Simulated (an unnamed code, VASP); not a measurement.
**Two plane-wave programs on Y**

The input INCAR:

```
SYSTEM = Y
PREC = Accurate ; ENCUT = 600
EDIFF = 1E-7 ; ISMEAR = 0
SIGMA = 0.1 ; LREAL = .False.
LASPH = .True. ; NELM = 100
ALGO = Normal ; ISIF = 3
LWAVE = .False. ; LCHARG = .False.
GGA = PS ; IBRION = 2
NSW = 80 ; EDIFFG = -0.05
```

The input KPOINTS:

```
regular mesh
0
Gamma
  8 8 8
  0 0 0
```

Contents of POSCAR:

```
Y
1.0
   -1.7912332522      1.7912332522      1.7912332522
    1.7912332522     -1.7912332522      1.7912332522
    1.7912332522      1.7912332522     -1.7912332522
Y
1
Direct
    0.0000000000      0.0000000000      0.0000000000
```

Input for the unnamed code:

```yaml
crystal:
  lattice:
    - [-1.7912332522, 1.7912332522, 1.7912332522]
    - [1.7912332522, -1.7912332522, 1.7912332522]
    - [1.7912332522, 1.7912332522, -1.7912332522]
  atoms:
    - { symbol: "Y", position: [0.0, 0.0, 0.0] }
basis:
  ecutwfc: 420
kpoints:
  mp_grid: { grid: [8, 8, 8] }
hamiltonian:
  xc: pbesol
scf:
  occupations: { method: gaussian, width: 0.1 }
output:
  forces: true
  stress: true
  eigenvalues: true
relax:
  adjacent_minimum: "off"
  f_tol: 0.05
  max_steps: 60
  cell: { stress_tol: 0.5 }
```

Alike in both runs: task relaxation of cell and atoms; functional PBEsol; k mesh 8 × 8 × 8; occupations gaussian, width 0.1 eV; no spin polarisation.

|  | VASP | unnamed code |
| --- | --- | --- |
| version | VASP 6.6.1 | unnamed code |
| potentials or method | VASP PAW PBE potentials, release 64 (Y_sv) | scalar-relativistic, plane waves, PAW |
| plane-wave cutoff (eV) | 600 | 420 |
| valence electrons in the cell | 11 | 11 |

|  | VASP | unnamed code | unnamed code less VASP |
| --- | --- | --- | --- |
| gap on the k mesh at the Fermi level, each at its own relaxed structure (eV) | none | none | - |
| relaxed volume (Å³/atom) | 31.28 | 31.26 | -0.017 |
| relaxed cell length with the largest relative difference (Å) | 3.438 | 3.437 | -0.0006 |
| energy change over the relaxation (meV/atom) | -421 | -431 | -10.5 |

A gap of «none» marks a metal or a gap that the smearing closes.

Caveats: the volume moved by over 15 % (VASP); the PAW data sets were made with another functional, which shifts forces and pressure a little (VASP).
